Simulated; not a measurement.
The cell is TlSe (started from an entry of an open crystallographic database); cell and atoms were relaxed with r2SCAN+rVV10. The symmetry is I4/mcm (No. 140, tetragonal); a = 8.022 Å, c = 7.028 Å in the conventional setting, 28.27 Å³ an atom. Tl is surrounded by 8 Se at 3.43 Å and 2 Tl at 3.51 Å; Tl is surrounded by 4 Se at 2.70 Å and 2 Tl at 3.51 Å; Se is surrounded by 6 Tl at 2.70–3.43 Å.

```cif
data_structure
_symmetry_space_group_name_H-M 'P 1'
_symmetry_Int_Tables_number 1
_cell_length_a 6.6729
_cell_length_b 6.6729
_cell_length_c 6.6729
_cell_angle_alpha 106.101
_cell_angle_beta 106.101
_cell_angle_gamma 116.445
_cell_volume 226.16
loop_
_atom_site_label
_atom_site_type_symbol
_atom_site_fract_x
_atom_site_fract_y
_atom_site_fract_z
_atom_site_occupancy
Tl1 Tl 0.25000 0.25000 0.00000 1
Tl2 Tl 0.75000 0.75000 0.00000 1
Tl3 Tl 0.75000 0.25000 0.50000 1
Tl4 Tl 0.25000 0.75000 0.50000 1
Se1 Se 0.68018 0.18018 0.86037 1
Se2 Se 0.18018 0.31982 0.50000 1
Se3 Se 0.31982 0.81982 0.13963 1
Se4 Se 0.81982 0.68018 0.50000 1
```

3 runs of the program on this cell differ in the functional (and in the settings that go with it). Levels are in eV from each run's valence top; v1 is the last filled band, c1 the first empty one.

Run A, mean stress +2.4 GPa (compression positive):

| point | v4 | v3 | v2 | v1 | c1 | c2 |
| --- | --- | --- | --- | --- | --- | --- |
| Γ | -1.35 | -1.35 | -1.31 | -1.01 | 0.91 | 1.51 |
| X | -1.70 | -1.47 | -1.42 | -0.78 | 0.67 | 1.08 |
| M | -1.55 | -1.55 | -1.06 | 0.00 | 0.61 | 1.15 |

Run B, mean stress +1.0 GPa (compression positive):

| point | v4 | v3 | v2 | v1 | c1 | c2 |
| --- | --- | --- | --- | --- | --- | --- |
| Γ | -1.38 | -1.38 | -1.35 | -1.07 | 1.12 | 1.68 |
| X | -1.76 | -1.54 | -1.43 | -0.79 | 0.84 | 1.34 |
| M | -1.61 | -1.61 | -1.12 | 0.00 | 0.99 | 1.32 |

Run C, mean stress +0.7 GPa (compression positive):

| point | v4 | v3 | v2 | v1 | c1 | c2 |
| --- | --- | --- | --- | --- | --- | --- |
| Γ | -1.53 | -1.53 | -1.41 | -1.27 | 1.48 | 2.19 |
| X | -1.91 | -1.78 | -1.58 | -0.87 | 1.23 | 1.68 |
| M | -1.76 | -1.76 | -1.31 | 0.00 | 1.13 | 1.79 |

**Question.** Match the runs to PBE, r2SCAN, HSE06.

**Answer.** A is PBE, B is r2SCAN, C is HSE06. In order of the gap: PBE none (overlap 0.05), r2SCAN 0.16, HSE06 0.48 eV.

Spin-unpolarised throughout; all numbers are computed.

Spin-orbit coupling is left out; in compounds of Pb, Bi, Tl or Hg it can lower a gap by up to about 1 eV, split its edges or invert the bands.

The program warns that its thresholds are loose for a hybrid's stress.

Where bands overlap, v1 and c1 are numbered by the electron count and aren't everywhere filled or empty.

Gaps or overlaps of about a tenth of an eV are at the limit of these meshes: between the points read a gap can be smaller or closed.

The meshes of the hybrids are coarse, so their gaps aren't converged to the digits shown.

Run times: 5 timed runs behind this (inputs of 8 atoms) took 21 s to 2 min of wall time each (median 27 s), on 2 threads of AMD EPYC 7R13 (Zen 3), plus one NVIDIA H100 GPU for one of the runs. For example: PBE band structure, 21 s on 2 threads; r2SCAN single point, 27 s on 2 threads; r2SCAN+rVV10 relaxation, 71 s on 2 threads; HSE06 single point, 2 min on one NVIDIA H100 GPU, with 2 threads. Each time covers all that its run computed. The hosts were shared with other jobs. The program was a development build.
